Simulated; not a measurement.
Density of states of BaH₂ (P6_3/mmc, a = 4.437 Å, b = 4.437 Å, c = 6.030 Å, α = 90.00°, β = 90.00°, γ = 120.00°), in states per eV and primitive cell, averaged over bins of 0.4 eV. Level of theory: DFT PBE, scalar-relativistic, plane waves, PAW.

Settings: cutoff 420 eV, Γ-centred mesh 6×6×6 on the computed 6-atom cell, Gaussian smearing of 0.02 eV; no spin polarisation.

The cell is relaxed at this level. The states (both spins) are summed by tetrahedra on a 9×9×9 mesh at the self-consistent density. Energies are bin centres; the table starts no lower than −8 eV and ends at 6 eV, or lower where the solved bands end.

The gap is 1.78 eV at this level, with the zero inside it.

```csv
E − E_F (eV),total,H 1s,Ba 6s,Ba 5p,Ba 5s
-4.85,0.11,0.05,0.05,0.00,0.01
-4.45,0.32,0.14,0.14,0.01,0.02
-4.05,0.56,0.28,0.22,0.04,0.03
-3.65,1.28,0.78,0.35,0.08,0.03
-3.25,2.97,2.17,0.47,0.14,0.03
-2.85,4.44,3.45,0.51,0.19,0.01
-2.45,5.56,4.76,0.16,0.24,0.00
-2.05,3.34,2.90,0.07,0.09,0.00
-1.65,1.08,0.95,0.03,0.01,0.00
-1.25,0.32,0.30,0.00,0.00,0.00
-0.85,0.01,0.01,0.00,0.00,0.00
-0.45,0.00,0.00,0.00,0.00,0.00
-0.05,0.00,0.00,0.00,0.00,0.00
0.35,0.00,0.00,0.00,0.00,0.00
0.75,0.00,0.00,0.00,0.00,0.00
1.15,0.42,0.02,0.17,0.00,0.00
1.55,1.32,0.07,0.37,0.00,0.01
1.95,3.42,0.12,0.40,0.00,0.01
2.35,4.29,0.07,0.36,0.01,0.02
2.75,4.53,0.07,0.24,0.01,0.01
3.15,3.45,0.06,0.09,0.00,0.00
3.55,2.55,0.10,0.13,0.00,0.00
3.95,2.99,0.18,0.30,0.00,0.01
4.35,3.79,0.19,0.36,0.00,0.01
4.75,4.69,0.17,0.36,0.00,0.01
5.15,3.92,0.12,0.21,0.00,0.00
5.55,3.00,0.07,0.14,0.00,0.00
```

The columns after the total are the Löwdin projections on the occupied valence shells of the potentials. The rest of the total lies in shells that are empty in the free atom, which aren't projected, and between the atoms.

Spin-orbit coupling is left out, which matters for the bands of heavy elements.

Whether BaH2 exists in this form wasn't checked.

Cost: 1 run of about 0.66 core-minutes, on Arm Neoverse V2 (shared hosts).